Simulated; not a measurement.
NaLiICl (P4/mmm), a vibration from a frozen displacement

Method: DFT LDA, scalar-relativistic, plane waves, PAW. The runs took a 420 eV cutoff, a Γ-centred 6×6×4 mesh and Gaussian smearing (0.05 eV). Spin–orbit coupling is left out, which matters for the heavy elements here. No spin polarisation. Energies are free energies at this smearing, counted from the undisturbed cell; pressure is positive in compression.

The starting cell (as given, not relaxed at this level; it stands at -2.4 GPa, and it needn't be the usual structure):

```xyz
4
Lattice="4.0916 0.0000 0.0000 0.0000 4.0916 0.0000 0.0000 0.0000 6.2153" Properties=species:S:1:pos:R:3 pbc="T T T"
Na    2.0458    2.0458    3.1077
Li    0.0000    0.0000    0.0000
I     2.0458    2.0458    0.0000
Cl    0.0000    0.0000    3.1077
```

Every Li atom is moved by x along the Cartesian unit vector (-0.707, -0.707, 0.000); the cell and all other atoms stay fixed. The cell's volume is 104.05 Å³; the moved atoms weigh 6.940 u together and the others 185.344 u. Some rows repeat others by symmetry and weren't run.

| x (Å) | ΔE (meV/cell) | total force on the moved atoms along the move (eV/Å) | pressure (GPa) |
| --- | --- | --- | --- |
| -0.3000 | 51.95 | 0.4171 | -1.9936 |
| -0.2625 | 37.88 | 0.3356 | -2.0896 |
| -0.2250 | 26.64 | 0.2662 | -2.1703 |
| -0.1875 | 17.80 | 0.2068 | -2.2369 |
| -0.1500 | 11.03 | 0.1557 | -2.2902 |
| -0.1125 | 6.05 | 0.1112 | -2.3309 |
| -0.0750 | 2.64 | 0.0714 | -2.3596 |
| -0.0375 | 0.65 | 0.0349 | -2.3767 |
| 0.0000 | 0.00 | 0.0000 | -2.3823 |
| 0.0375 | 0.65 | -0.0349 | -2.3767 |
| 0.0750 | 2.64 | -0.0714 | -2.3596 |
| 0.1125 | 6.05 | -0.1112 | -2.3309 |
| 0.1500 | 11.03 | -0.1557 | -2.2902 |
| 0.1875 | 17.80 | -0.2068 | -2.2369 |
| 0.2250 | 26.64 | -0.2662 | -2.1703 |
| 0.2625 | 37.88 | -0.3356 | -2.0896 |
| 0.3000 | 51.95 | -0.4171 | -1.9936 |

Q: What frequency belongs to this motion?

A: The force constant is k = −dF/dx = 0.931 eV/Å², from the parabola through x = -0.0375, 0 and 0.0375. In every cell the moved atoms swing against the rest, so the mass is μ = m₁m₂/(m₁ + m₂) = 6.690 u, and ν̃ = 521.5 cm⁻¹ × √(|k|/μ) = 195 cm⁻¹, at this cell's pressure of -2.4 GPa. The pattern needn't be a normal mode: ν̃² is then a weighted mean of the squared nonzero frequencies at the zone centre of this cell, taken without macroscopic field, so it lies between the lowest and the highest of them.

Q: How far does the harmonic law reach?

A: At x = -0.300 Å, kx²/2 = 41.92 meV against the computed 51.95 meV (+23.9 %): the well stiffens in this direction at large amplitude.

Q: The pressure changes with x². What does that say about the frequency under compression?

A: With E = k(V)x²/2, k ∝ V^(−2γ) and x scaling with the cell as V^(1/3), P − P0 = −∂E/∂V = (2γ − 2/3) ΔE/V. At x = 0.0750 Å, V(P − P0) = 104.05 × 0.02272 / 160.2 eV = 14.75 meV and ΔE = 2.64 meV, so γ = 1/3 + V(P − P0)/(2ΔE) = 3.13. This is the Grüneisen parameter of the motion under uniform scaling of the cell: shrinking the cell evenly by 1 % in volume raises the frequency by about 3.13 %.

Timing: 9 of the runs behind this (LDA single point; inputs of 4 atoms) took 4.1 to 8.4 s of wall time each (median 8.3 s), on one thread (processor not recorded). The program was a development build.
